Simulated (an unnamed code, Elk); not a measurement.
GdSe: Fourier components of the all-electron density

```
Gd Se
1.0
     0.00000    2.88550    2.88550
     2.88550    0.00000    2.88550
     2.88550    2.88550    0.00000
Gd Se
1 1
Direct
  0.00000 0.00000 0.00000
  0.50000 0.50000 0.50000
```

Atoms are numbered in the order listed.

The cell is COD entry 9008640, as deposited and not checked against the literature; nothing was relaxed.

Where the f shell is localised, expect the real compound to differ from this run without U.

Runs of this kind can end on a higher state of the open shell or of the magnetic order, so this needn't be the ground state of the method.

Spin–orbit coupling is left out, though it moves levels of the heavy atoms by tenths of an eV or more.

Computed with DFT, PBE, all-electron APW+lo, Dirac cores, scalar-relativistic bands (Elk 11.2.3 with local patches).

Settings: a Γ-centred 10×10×10 k mesh, Fermi–Dirac smearing of 0.0544 eV, R·Kmax = 8 on the mean sphere radius, lmax = 10, spin-polarised from start moments Gd1 up, ending with a cell moment of 6.73 μB; the unnamed code's LAPW agrees with Elk's plain run of this crystal in finding no gap and within 0.2 μB a magnetic atom in the moment (where the two part, Elk's levels and gaps are left out).

|F| is in electrons for the cell listed above (2 atoms), for atoms at rest (no thermal factor, no anomalous dispersion); h k l refer to that cell's reciprocal vectors, one member of each set of equal d and |F|.

```tsv
h k l	count	d (Å)	sin θ/λ (1/Å)	F modulus (e)
1 0 0	8	3.3319	0.150	?
1 0 1	6	2.8855	0.173	82.67
1 0 -1	12	2.0404	0.245	74.66
2 1 2	24	1.7400	0.287	23.16
0 2 0	8	1.6659	0.300	69.10
2 0 2	6	1.4427	0.347	64.92
1 3 1	24	1.3240	0.378	20.47
1 2 3	24	1.2904	0.387	61.44
3 3 2	24	1.1780	0.424	58.51
3 0 2	24	1.1106	0.450	18.73
3 0 0	8	1.1106	0.450	18.75
0 2 -2	12	1.0202	0.490	53.76
1 -2 2	48	0.9755	0.513	?
0 3 3	6	0.9618	0.520	51.75
1 4 1	24	0.9618	0.520	51.76
3 4 1	24	0.9125	0.548	49.94
3 -1 -1	24	0.8801	0.568	16.72
2 -2 -2	24	0.8700	0.575	48.28
4 4 4	8	0.8330	0.600	46.76
5 3 3	24	0.8081	0.619	16.04
4 0 3	24	0.8081	0.619	16.03
2 -1 -3	24	0.8003	0.625	45.35
5 4 3	48	0.7712	0.648	44.04
4 5 4	72	0.7513	0.665	15.46
0 4 4	6	0.7214	0.693	?
5 3 5	24	0.7050	0.709	14.95
4 3 -1	24	0.6998	0.714	40.62
5 1 0	24	0.6998	0.714	40.62
0 3 -3	12	0.6801	0.735	39.63
0 3 5	24	0.6801	0.735	39.62
```

**Question.** Fill in the row 1 -2 2.

**Answer.** |F| = 17.58 e.

**Question.** Fill in the row 1 0 0.

**Answer.** |F| = 26.74 e.

**Question.** Fill in the row 0 4 4.

**Answer.** |F| = 41.68 e.

**Question.** What is F(000)?

**Answer.** The number of electrons in the cell, 98.

Wall times with 2 atoms in the input: unnamed code, 2.3 min on one thread of Arm Neoverse V1. The unnamed code was a development build.
